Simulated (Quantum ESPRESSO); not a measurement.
## NbAl3 under changes of volume

One of the cells (15.774 Å³/atom); the others are scaled copies at fixed shape and fractional positions:

```xyz
4
Lattice="-1.9170 1.9170 4.2925 1.9170 -1.9170 4.2925 1.9170 1.9170 -4.2925" Properties=species:S:1:pos:R:3 pbc="T T T"
Nb    0.0000    0.0000    0.0000
Al    1.9170    0.0000    2.1462
Al    0.0000    1.9170    2.1462
Al    0.0000    0.0000    4.2925
```

The cell comes from a database or a generator and needn't be the stable form of this composition.

```yaml
Program: Quantum ESPRESSO 7.5
Functional: LDA
Potentials_or_basis: PseudoDojo 0.4.1 SR LDA standard
Cutoff: 1116 eV
Density_cutoff: 4463 eV
k_mesh: 10 × 10 × 10
Occupations: fermi-dirac, width 0.05 eV
Spin: no spin polarisation
```

```tsv
volume (Å³/atom)	energy over the lowest point (meV/atom)	pressure (GPa)
14.828	5.06	4.2
15.143	0.00	1.0
15.459	0.79	-1.8
15.774	?	?
16.089	17.63	-6.6
16.405	32.70	-8.7
16.720	51.60	-10.5
```

Problem. What does the run at 15.774 Å³/atom give?

Solution. Energy over the lowest point 6.84 meV/atom; pressure -4.3 GPa.

Worked out: A Birch-Murnaghan fit of order 3 (a polynomial in V^(-2/3)) to the other rows has its minimum at 15.26 Å³/atom with B0 = V·E''(V) = 138 GPa and B' = 4.1 at fixed shape and positions, which overstates the stiffness. It gives 6.84 meV/atom at 15.774 Å³/atom, against the run's 6.84, and -dE/dV = -4.3 GPa, against -4.3.

Energies are extrapolated to zero smearing.

Time and hardware: 7 timed runs behind this (LDA single point; inputs of 4 atoms) took 3.9 to 4.6 min of wall time each (median 4.3 min), on one thread of Arm Neoverse V1. Launch command: `OMP_NUM_THREADS=1 pw.x -in pw.in > pw.out`. The hosts were shared with other jobs, which can slow a run.
